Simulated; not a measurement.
**Ti (P6_3/mmc), an elastic constant from a strain scan**

Computed with DFT PBE, scalar-relativistic, plane waves, PAW. Settings: plane waves to 420 eV, k-mesh 24×24×14 (Γ-centred), Gaussian smearing 0.15 eV. No spin polarisation. Energies are free energies at this smearing, counted from the undisturbed cell; pressure is positive in compression.

The starting cell (relaxed at this level; with this scan's settings it stands at 0.1 GPa):

```
Ti
1.0
     2.93846    0.00000    0.00000
    -1.46923    2.54478    0.00000
     0.00000    0.00000    4.65063
Ti
2
Cartesian
  0.0000 1.6965 1.1627
  1.4692 0.8483 3.4880
```

The cell is strained by ε times the Voigt pattern (0, 1, 0, 0, 0, 0) (xx, yy, zz, yz, xz, xy; engineering shear) with fractional coordinates fixed. The cell holds 2 atoms in V0 = 34.78 Å³. The stress column is τ = (1/V0) dE/dε, got from the stress tensor σ (compression positive) at each point as −det(1 + εP) σ : P(1 + εP)⁻¹, with P the pattern as a tensor.

| ε | ΔE (meV/atom) | τ (GPa) |
| --- | --- | --- |
| -0.0600 | 42.181 | -13.461 |
| -0.0300 | 10.157 | -6.337 |
| 0.0000 | 0.000 | -0.056 |
| 0.0150 | 2.207 | 2.725 |
| 0.0450 | 19.162 | 7.515 |
| 0.0600 | ? | ? |

Q: Which combination of elastic constants does this scan measure, and how large is it?

A: For small ε, τ = τ0 + Kε with K = pᵀCp, which for this pattern is C22 in the Cartesian frame shown. The parabola through τ at ε = -0.0300, 0 and 0.0150 has slope K = 193 GPa at zero. The energies per cell, E = NΔE, of the same two points give K = 2[E(ε₊)/ε₊ − E(ε₋)/ε₋]/[(ε₊ − ε₋)V0] = 199 GPa, in agreement. These are clamped-ion values.

Q: Predict the withheld row at ε = 0.0600 from the harmonic law, and compare.

A: ΔE = V0(τ0 ε + Kε²/2)/N = 37.410 meV/atom and τ = 11.55 GPa. The calculation gives 33.061 meV/atom and 9.52 GPa: the energy lies 12 % below the harmonic value, as bonds soften when stretched.

Forces appear on the atoms along this scan, and letting them relax would lower the energy and soften the response. In a metal these slopes depend on the k mesh and the smearing.

Cost: 6 runs of about 3.5 core-minutes in all, on Arm Neoverse V1 (shared hosts).